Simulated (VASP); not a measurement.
# G0W0 by functional: compounds in the rock-salt structure

VASP 6.6.1; each system has one starting cell and one k mesh. ENCUT: 250 to 600 eV. GW scheme: G0W0; Iterations: 1.

LDA runs on LDA potentials, the others on PBE ones.

Quasiparticle gap on the mesh (eV):

| System | k mesh | LDA | PBE | PBEsol | HSE06 | PBE0 | SCAN | r2SCAN |
|---|---|---|---|---|---|---|---|---|
| CaO | 4 × 4 × 4 | 5.99 | 5.94 | 6.00 | 6.65 | 6.95 | 6.16 | 6.21 |
| KF | 4 × 4 × 4 | 9.66 | 9.67 | 9.72 | 10.51 | 10.77 | 9.89 | 9.95 |
| BaS | 4 × 4 × 4 | 3.37 | 3.42 | 3.41 | 3.89 | 4.14 | 3.63 | 3.65 |
| PbS | 4 × 4 × 4 | 0.65 | 0.68 | 0.68 | 0.92 | 1.16 | 0.81 | 0.84 |
| LiCl | 4 × 4 × 4 | 8.80 | 8.96 | 8.88 | 9.58 | 9.84 | 9.40 | 9.42 |
| AgCl | 4 × 4 × 4 | 2.21 | 2.27 | 2.21 | 3.01 | 3.29 | 2.60 | 2.61 |
| RbBr | 3 × 3 × 3 | 6.60 | 6.77 | 6.73 | 7.30 | 7.57 | 7.03 | 7.08 |
| PbTe | 4 × 4 × 4 | 1.03 | 1.07 | 1.05 | 1.22 | 1.41 | 1.11 | 1.18 |
| NaI | 4 × 4 × 4 | 5.59 | 5.77 | 5.69 | 6.24 | 6.49 | 6.03 | 6.08 |

HSE06 above PBE for every system; PBE0 above PBE for every system; SCAN above PBE for every system; r2SCAN above PBE for every system.

Gap of the starting point on the mesh (eV):

| System | k mesh | LDA | PBE | PBEsol | HSE06 | PBE0 | SCAN | r2SCAN |
|---|---|---|---|---|---|---|---|---|
| CaO | 4 × 4 × 4 | 3.48 | 3.65 | 3.55 | 5.35 | 6.10 | 4.18 | 4.20 |
| KF | 4 × 4 × 4 | 5.80 | 6.18 | 6.04 | 8.20 | 8.96 | 6.74 | 6.84 |
| BaS | 4 × 4 × 4 | 2.00 | 2.20 | 2.08 | 3.14 | 3.84 | 2.55 | 2.56 |
| PbS | 4 × 4 × 4 | 0.20 | 0.36 | 0.25 | 0.83 | 1.49 | 0.59 | 0.63 |
| LiCl | 4 × 4 × 4 | 5.99 | 6.32 | 6.12 | 7.74 | 8.46 | 7.24 | 7.22 |
| AgCl | 4 × 4 × 4 | 0.62 | 0.88 | 0.70 | 2.39 | 3.11 | 1.36 | 1.42 |
| RbBr | 3 × 3 × 3 | 3.95 | 4.36 | 4.21 | 5.54 | 6.27 | 4.92 | 4.97 |
| PbTe | 4 × 4 × 4 | 0.63 | 0.73 | 0.67 | 1.14 | 1.77 | 0.87 | 1.02 |
| NaI | 4 × 4 × 4 | 3.34 | 3.63 | 3.52 | 4.68 | 5.36 | 4.24 | 4.28 |

LDA below PBE for every system; PBEsol below PBE for every system; HSE06 above PBE for every system; PBE0 above PBE for every system; SCAN above PBE for every system; r2SCAN above PBE for every system.

Limits: The gaps are those between levels on the mesh, so band edges that lie off it aren't seen; spin-orbit coupling is left out, which matters most with heavy elements; with meshes this small the screening of crystals with small gaps comes out far too strong, so their corrections aren't converged.

## Input for KF under SCAN

INCAR.step1:
```
ALGO     = Normal         # electronic algorithm
EDIFF    = 1E-8           # SCF threshold, eV
ENCUT    = 600            # plane-wave cutoff, eV
ISMEAR   = 0              # smearing method
KPAR     = 4            
LASPH    = True           # aspherical terms in the spheres
LCHARG   = False          # write CHGCAR
LMIXTAU  = True         
LREAL    = False          # projectors in reciprocal space
LWAVE    = True           # write WAVECAR
METAGGA  = SCAN           # meta-GGA
NELM     = 150            # most SCF steps
PREC     = Accurate       # precision mode
SIGMA    = 0.05           # smearing width, eV
```

INCAR.step2, as INCAR.step1 but for:
```
- ALGO = Normal
- NELM = 150
+ ALGO = Exact
+ ISTART = 1
+ LOPTICS = True
+ NBANDS = 180
+ NELM = 1
```

INCAR.step3, as INCAR.step2 but for:
```
- ALGO = Exact
- EDIFF = 1E-8
- LOPTICS = True
- LWAVE = True
- NELM = 1
+ ALGO = EVGW0
+ ENCUTGW = 160
+ LWAVE = False
+ NBANDSGW = 12
+ NELMGW = 1
+ NOMEGA = 48
+ PRECFOCK = Fast
```

KPOINTS:
```
k-points
0
Gamma
  4 4 4
```

POSCAR:
```
KF
1.0
    0.0000000000      2.6718500000      2.6718500000
    2.6718500000      0.0000000000      2.6718500000
    2.6718500000      2.6718500000      0.0000000000
K F
1 1
Direct
    0.0000000000      0.0000000000      0.0000000000
    0.5000000000      0.5000000000      0.5000000000
```

Commands (each step's output is kept before the next begins):
```
cat potpaw_PBE.64/K_sv_GW/POTCAR potpaw_PBE.64/F_GW/POTCAR > POTCAR
cp INCAR.step1 INCAR
mpirun -np 4 vasp_std > vasp.out
cp INCAR.step2 INCAR
mpirun -np 4 vasp_std > vasp.out
cp INCAR.step3 INCAR
mpirun -np 4 vasp_std > vasp.out
```

Timing: 63 timed runs behind this (inputs of 2 atoms) took 12 s to 13 min of wall time each (median 85 s), on 4 MPI ranks of various AMD EPYC and Intel Xeon processors. The hosts were shared with other jobs.
